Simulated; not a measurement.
# NaFeO2 (R-3m): notebook, part 2 of 2

The steps go on from the part before.

## Step 4: Single point, PBE, collinear spin, ferromagnetic start

Input file input.yaml:

```yaml
crystal:
  lattice:
    - [1.5090029946, 0.8712232851, 5.337054717]
    - [-1.5090029946, 0.8712232851, 5.337054717]
    - [0.0, -1.7424465703, 5.337054717]
  atoms:
    - { symbol: Fe, position: [0.5, 0.5, 0.5], spin: 3.0 }
    - { symbol: Na, position: [0.0, 0.0, 0.0] }
    - { symbol: O, position: [0.23486116, 0.23486116, 0.23486116] }
    - { symbol: O, position: [0.76513884, 0.76513884, 0.76513884] }
hamiltonian:
  xc: pbe
  pseudopotentials: { kind: paw }
magnetization:
  spin_polarized: true
kpoints:
  mp_grid: { grid: [10, 10, 10] }
scf:
  occupations: { method: gaussian, width: 0.016 }
output:
  forces: true
  stress: true
  eigenvalues: true
  write_density: true
  write_potential: true
  elf: true
  volumetric_format: npy
```

Potentials or basis: built-in PAW.

On the command line:

```console
dft run input.yaml --threads 2 --pin off --max-ram 5632MiB --backend cpu --events-out ev --progress --plain --runs-dir out
```

The program printed:

```text
Warning: RAYON_NUM_THREADS=2 ignored (pool sized by the plan → 2); use --threads N
basis.fft_grid_basis auto: the FFT boxes are laid along the combinations [[1, -1, 0], [0, 1, 0], [0, -1, 1]] of the cell's own vectors, 3.018, 5.614 and 3.018 Å long. The dense box has 24×40×24 points. Along the cell's own vectors, as sized, it would have 40×40×40, 2.78 times as many. Of the 12 symmetry operations that the crystal satisfies within crystal.symmetry.tolerance (time reversal apart; of a slab, those that keep its plane) the dense box along the cell's own vectors carries 12, and the one as laid loses 8 of those. basis.fft_grid_basis: typed keeps the cell's own vectors: state it where this run's energies or levels are differenced outside the engine with another run's, or held beside a run that keeps those vectors. Those combinations have planes normal to reciprocal vector 3, as the cell's own vectors have. Each planar average written beside output.write_density, output.write_potential has a row for each plane of the box: 24. The volumetric files lie along those combinations, not along the cell's own vectors: a cube or XSF file states them, and fields.json those of NumPy files.
Engine: dft, x86_64-unknown-linux-gnu
Pseudopotentials: kind: paw
Pseudopotential: Fe, paw, valence charge 16, recommended cutoff 420 eV (normal), Fe.paw
Pseudopotential: Na, paw, valence charge 9, recommended cutoff 420 eV (normal), Na.paw
Pseudopotential: O, paw, valence charge 6, recommended cutoff 420 eV (normal), O.paw
Functional definition: PBE
  parameter kappa = 0.804
  parameter beta = 0.06672455060314922
  exchange = pbe_x(kappa = kappa, mu = beta*pi^2/3)
  correlation = pbe_c(beta = beta)
Crystal: 4 atoms, lattice volume = 42.099 Å³
Basis set: ecut = 420 eV, 809 PW (Γ), FFT grids on a1−a2, a2, −a2+a3, exchange–correlation on 48×80×48 points (8 copies of the dense FFT grid, shifted against one another)
Bands: 24, of which v1, the nominal top of the filled ones, is band 19 counted from 1 (18 counted from 0)
Symmetry: 12 space group operations
Space group: R-3m (ITA 166), of the structure as read, at distance tolerance 3.5e-5 Å
Magnetic group: BNS 166.97 (UNI 1327), of the structure as read, at distance tolerance 3.5e-5 Å
k-points: 116 of 1000
Non-local potential: Fe, projectors of the file, l = 0: 3, l = 1: 2, l = 2: 3, l = 3: 1
Non-local potential: Na, projectors of the file, l = 0: 3, l = 1: 2, l = 2: 1
Non-local potential: O, projectors of the file, l = 0: 2, l = 1: 2, l = 2: 1
PAW form: soft (Blöchl's): semilocal exchange-correlation on the pseudo side does not see the compensation charge
PAW one-centre angular grid: Fe, 590 points (default); XC on 64 Gauss nodes
PAW one-centre angular grid: Na, 110 points (default); XC on 64 Gauss nodes
PAW one-centre angular grid: O, 110 points (default); XC on 64 Gauss nodes
[... 22 lines left out ...]
SCF 1 converged in 14 iterations: F = -7102.195191 eV  dr2 = 1.21e-8
SCF converged after 14 iterations
Magnetization: 4.9114 μB (20.9557 up, 16.0443 down)
Absolute magnetization: 4.9168 μB (∫|ρ↑−ρ↓|, with the PAW one-centre terms)
Spin contamination: 0.0079 ħ² per cell (⟨S²⟩ above its minimum at these occupations)
Per-site moments (μB) at R_I (Å): [(3.7887178291479806, 0.848217481533292), (0.009427620412733373, 0.969327456083251), (0.368180137738877, 0.8482174815332924), (0.3681801377388769, 0.848217481533292)]
Free energy (F): -7102.195191 eV
Harris-Foulkes:  -7102.195191 eV  (|F-HF|=2.18e-9)
Internal energy: -7102.195024 eV  (E = F + TS)
E sigma→0 (E₀):  -7102.195107 eV
Entropy (-TS):   -0.000167 eV (-0.042 meV/atom)
Fermi energy:    9.591150 eV
--- Per-component energies (eV) ---
  E_band       = -517.480834
  E_kinetic    = 808.690205
  E_local      = -4496.138274  (includes V_loc(G=0)·N_el)
  E_nonlocal   = 438.496820
  E_hartree    = 1764.068505
  E_xc         = -302.450785
  E_vxc        = -387.519061  (∫ρ·V_xc dr)
  E_paw        = -1946.368477  (= ΣΔE_a)
  E_vpaw       = -409.159882  (= ΣTr[D̂ρ^β])
  E_aug_tail   = 0.005455  (compensation charges beyond the density's cutoff)
  E_ewald      = -3368.498473
  E_smearing   = -0.000167  (= −TS)
  E_closure    = 0.000000  (closes the sum)
  Σ components = -7102.195191   (vs F -7102.195191, Δ=0.00e0)
--- Forces (eV/Å), atoms counted from 1 ---
  atom   1  Fe     0.00000000     0.00000000    -0.00000000
  atom   2  Na     0.00000000    -0.00000000     0.00000000
  atom   3  O      0.00000000    -0.00000000     0.18785388
  atom   4  O      0.00000000     0.00000000    -0.18785388
  max |Σ_I F_I| component: 8.33e-17 eV/Å
--- Stress (GPa, compression-positive) ---
        5.472386       0.000000       0.000000
        0.000000       5.472386      -0.000000
        0.000000      -0.000000       5.604682
  P = ⅓ Tr σ = 5.5165 GPa (55.165 kbar)
--- Band table (eV; the first three rows and the last of 232) ---
  k-point 0 ↑: bands = ["-81.1645", "-47.1582", "-47.1313", "-47.1313", "-41.0267", "-13.0264", "-12.8735", "-12.8735", "-9.5354", "-8.1519", "2.8363", "3.7210", "3.7210", "5.5419", "5.5419", "6.7521", "7.3249", "7.5173", "7.5173", "9.6110", "9.6110", "12.6374", "16.4223", "18.6625"]
  k-point 1 ↑: bands = ["-81.1642", "-47.1576", "-47.1354", "-47.1323", "-41.0245", "-13.0156", "-12.9012", "-12.8783", "-9.4369", "-8.1576", "2.9765", "3.6694", "3.7848", "5.3911", "5.4517", "6.5818", "7.3162", "7.4255", "7.5372", "9.3166", "9.5587", "13.1472", "16.8529", "18.7470"]
  k-point 2 ↑: bands = ["-81.1632", "-47.1561", "-47.1462", "-47.1350", "-41.0189", "-12.9888", "-12.9693", "-12.8908", "-9.1745", "-8.1701", "3.3030", "3.6320", "3.9370", "4.8133", "5.2950", "6.2673", "7.1658", "7.4242", "7.4852", "8.7614", "9.4698", "14.3195", "17.7489", "19.0179"]
  k-point 115 ↓: bands = ["-76.4138", "-42.5309", "-42.4857", "-42.4857", "-41.0181", "-13.0223", "-12.8652", "-12.8652", "-8.6970", "-7.7762", "4.6868", "5.7780", "5.7780", "6.6431", "8.0841", "8.0841", "9.7346", "9.7346", "10.4165", "12.2704", "12.2704", "15.3451", "15.6030", "18.8914"]
```

rho_z.tsv:

```text
# z_ang	rho[e/angstrom^3]	rho_spin[e/angstrom^3]
# format = dft-planar-average/11
# lattice	1.509002995	0.871223285	5.337054717
# lattice	-1.509002995	0.871223285	5.337054717
# lattice	0.000000000	-1.742446570	5.337054717
# sites	4
# site	26	0.000000000	-0.000000000	8.005582075
# site	11	0.000000000	0.000000000	0.000000000
# site	8	0.000000000	-0.000000000	3.760400585
# site	8	0.000000000	-0.000000000	12.250763566
0.000000	9.745113e-1	1.135873e-2
0.233929	9.459683e-1	1.348465e-2
0.467858	8.703876e-1	1.967274e-2
0.701786	7.728358e-1	2.882593e-2
0.935715	6.851055e-1	3.950704e-2
1.169644	6.363269e-1	5.234483e-2
[... 16 lines left out ...]
5.146434	8.703876e-1	1.967274e-2
5.380363	9.459683e-1	1.348465e-2
```

v_z.tsv:

```text
# z_ang	v_es[eV]	v_tot_up[eV]	v_tot_dn[eV]
# format = dft-planar-average/11
# xc	pbe
# density_cutoff_ev	1680
# datasets	Fe=:simpson_from_first_knot:soft	Na=:simpson_from_first_knot:soft	O=:simpson_from_first_knot:soft
# lattice	1.509002995	0.871223285	5.337054717
# lattice	-1.509002995	0.871223285	5.337054717
# lattice	0.000000000	-1.742446570	5.337054717
# sites	4
# site	26	0.000000000	-0.000000000	8.005582075
# site	11	0.000000000	0.000000000	0.000000000
# site	8	0.000000000	-0.000000000	3.760400585
# site	8	0.000000000	-0.000000000	12.250763566
0.000000	5.110816e0	-5.609066e0	-5.611197e0
0.233929	5.026055e0	-5.690682e0	-5.691500e0
0.467858	4.858226e0	-5.849699e0	-5.801570e0
0.701786	4.776221e0	-5.916234e0	-5.756950e0
0.935715	4.666349e0	-6.013814e0	-5.736934e0
1.169644	4.390430e0	-6.300028e0	-5.900786e0
[... 16 lines left out ...]
5.146434	4.858226e0	-5.849699e0	-5.801570e0
5.380363	5.026055e0	-5.690682e0	-5.691500e0
```

Wall time 11 s (2 threads of Intel Xeon Platinum 8259CL at 2.50GHz (Skylake/Cascade Lake), shared host); peak memory 0.54 GiB.

What came out:

```
Free energy            : -7102.1952 eV
Pressure               : 5.5 GPa
Largest force          : 0.188 eV/Å
Band gap on the k mesh : none (metal or under the smearing width)
Net moment             : 4.91 μB per cell
Absolute moment        : 4.92 μB per cell
Site moments           : Fe +3.79; Na +0.01; O +0.37 μB
```

Forces in eV/Å, atoms in the order of the input:
```
Fe   0.000  0.000  0.000
Na   0.000  0.000  0.000
O    0.000  0.000  0.188
O    0.000  0.000 -0.188
```

Stress tensor (GPa, compression positive):
```
5.47 0.00 0.00
0.00 5.47 0.00
0.00 0.00 5.60
```

Levels at points of the mesh, in eV from the Fermi level:
Spin up:
| k point | band 17 | band 18 | band 19 | band 20 | band 21 | band 22 | band 23 | band 24 |
| --- | --- | --- | --- | --- | --- | --- | --- | --- |
| (0.00, 0.00, 0.00) | -2.27 | -2.07 | -2.07 | 0.02 | 0.02 | 3.05 | 6.83 | 9.07 |
| (0.00, 0.00, -0.50) | -3.38 | -3.23 | -2.94 | -0.63 | -0.09 | 8.32 | 8.43 | 9.36 |
| (0.00, -0.50, -0.50) | -3.24 | -3.09 | -3.03 | -0.41 | -0.07 | 6.82 | 8.84 | 9.35 |
| (-0.50, -0.50, -0.50) | -2.57 | -2.14 | -2.14 | 0.08 | 0.08 | 5.11 | 5.33 | 8.87 |
Spin down:
| k point | band 12 | band 13 | band 14 | band 15 | band 16 | band 17 | band 18 | band 19 | band 20 | band 21 |
| --- | --- | --- | --- | --- | --- | --- | --- | --- | --- | --- |
| (0.00, 0.00, 0.00) | -3.84 | -3.84 | -1.65 | -1.44 | -1.44 | 0.14 | 0.14 | 0.78 | 2.63 | 2.63 |
| (0.00, 0.00, -0.50) | -4.65 | -3.56 | -3.56 | -2.80 | -2.61 | 0.03 | 0.78 | 0.95 | 2.31 | 2.61 |
| (0.00, -0.50, -0.50) | -4.74 | -3.56 | -3.28 | -2.62 | -2.49 | -0.10 | 0.78 | 0.94 | 2.45 | 2.63 |
| (-0.50, -0.50, -0.50) | -3.81 | -3.81 | -2.95 | -1.51 | -1.51 | 0.14 | 0.14 | 0.83 | 2.68 | 2.68 |

Caveat: the pressure holds a Pulay correction of +0.6 GPa for the finite cutoff; a cell with one magnetic atom can't hold antiferromagnetic order, which such compounds often take; semilocal functionals often make such compounds metallic where correlation or magnetic order opens a gap, which also shifts bond lengths. With open d or f shells a metallic result of PBE can be an artefact of self-interaction; +U or a hybrid may open a gap.

## Step 5: Overview

```csv
smearing,gap on the mesh (eV),pressure (GPa),moment (μB),largest force (eV/Å)
gaussian 0.014 eV,none,5.5,4.91,0.19
gaussian 0.015 eV,none,5.5,4.91,0.19
gaussian 0.016 eV,none,5.5,4.91,0.19
```

Alike in all rows: task single point; level PBE; potentials or basis built-in PAW; spin collinear, ferromagnetic start; cell as given; k mesh 10 × 10 × 10; cutoff (eV) 420.

Every run on the cell as given and a fine mesh finds a metal.

Caveats: a cell with one magnetic atom can't hold antiferromagnetic order, which such compounds often take; semilocal functionals often make such compounds metallic where correlation or magnetic order opens a gap, which also shifts bond lengths.

Absolute energies hang on the potentials; compare differences alone.
